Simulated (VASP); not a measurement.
## NaMgF3 under changes of volume

One of the cells (12.581 Å³/atom); the others are scaled copies at fixed shape and fractional positions:

```
Mg Na F
1.0
     3.97700    0.00000    0.00000
     0.00000    3.97700    0.00000
     0.00000    0.00000    3.97700
Mg Na F
1 1 3
Direct
  0.50000 0.50000 0.50000
  0.00000 0.00000 0.00000
  0.00000 0.50000 0.50000
  0.50000 0.00000 0.50000
  0.50000 0.50000 0.00000
```

The cell comes from a database or a generator and needn't be the stable form of this composition.

- Program: VASP 6.6.1
- Functional: PBEsol
- Potentials or basis: VASP PAW PBE potentials, release 64 (Mg, Na_pv, F)
- Cutoff: 520 eV
- k mesh: 7 × 7 × 7
- Occupations: fermi-dirac, width 0.05 eV
- Spin: no spin polarisation

```tsv
volume (Å³/atom)	energy over the lowest point (meV/atom)	pressure (GPa)	gap on the mesh (eV)
11.594	1.86	1.7	6.14
11.840	0.00	0.0	6.04
12.087	?	?	?
12.581	8.17	-4.0	5.77
12.827	14.69	-5.1	5.68
13.074	22.83	-6.1	5.60
```

Question: What does the run at 12.087 Å³/atom give?

Answer: Energy over the lowest point 0.64 meV/atom; pressure -1.5 GPa; gap on the mesh 5.95 eV.

Worked out: A Birch-Murnaghan fit of order 3 (a polynomial in V^(-2/3)) to the other rows has its minimum at 11.90 Å³/atom with B0 = V·E''(V) = 75 GPa and B' = 4.3. It gives 0.59 meV/atom at 12.087 Å³/atom, against the run's 0.64, and -dE/dV = -1.1 GPa, against -1.5. A straight line through the other rows of the gap, of slope -4.5 eV per unit of ln V, gives 5.95 eV, against the run's 5.95.

Energies are extrapolated to zero smearing.

Caveats: the PAW data sets were made with another functional, which shifts forces and pressure a little; an odd mesh through Γ misses points on the zone boundary, where band edges often lie.

Time and hardware: 6 timed runs behind this (PBEsol equation of state; inputs of 5 atoms) took 14 to 16 s of wall time each (median 15 s), on 2 MPI ranks of AMD EPYC 7R13 (Zen 3). Launch command: `mpirun -np 2 vasp_std > vasp.out`. The hosts were shared with other jobs.
